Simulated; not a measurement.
# Bi2Pd (Urvantsevite) under changes of volume

One of the cells (24.458 Å³/atom); the others are scaled copies at fixed shape and fractional positions:

```
Bi Pd
1.0
    -1.68100    1.68100    6.49150
     1.68100   -1.68100    6.49150
     1.68100    1.68100   -6.49150
Bi Pd
2 1
Direct
  0.63700 0.63700 0.00000
  0.36300 0.36300 0.00000
  0.00000 0.00000 0.00000
```

| Property | Result |
| --- | --- |
| Program | unnamed code |
| Functional | PBE |
| Potentials or basis | built-in PAW |
| Cutoff | 420 eV (not typed: the program's choice for these potentials) |
| k mesh | 11 × 11 × 11 |
| Occupations | fermi-dirac, width 0.05 eV |
| Spin | no spin polarisation |

```csv
volume (Å³/atom),energy over the lowest point (meV/atom),pressure (GPa),largest force (eV/Å)
22.990,64.56,9.7,0.521
23.480,38.93,7.2,0.369
23.969,20.38,5.0,0.231
24.458,8.15,3.1,0.106
24.947,?,?,?
25.436,0.00,-0.2,0.112
25.925,2.93,-1.6,0.207
```

Task: What does the run at 24.947 Å³/atom give?

Result: Energy over the lowest point 1.56 meV/atom; pressure 1.3 GPa; largest force 0.008 eV/Å.

Worked out: A Birch-Murnaghan fit of order 3 (a polynomial in V^(-2/3)) to the other rows has its minimum at 25.35 Å³/atom with B0 = V·E''(V) = 78 GPa and B' = 4.8 at fixed shape and positions, which overstates the stiffness. It gives 1.56 meV/atom at 24.947 Å³/atom, against the run's 1.56, and -dE/dV = 1.3 GPa, against 1.3.

Energies are extrapolated to zero smearing.

Cost: 7 timed runs behind this (PBE single point; inputs of 3 atoms) needed 17 to 26 s of wall time each (median 20 s), on one thread of Intel Xeon at 2.3 GHz. Launch command: `dft run input.yaml --threads 1 --pin off --max-ram 3584MiB --backend cpu --events-out ev --progress --plain --runs-dir out`. The hosts were shared, and the program was a development build.
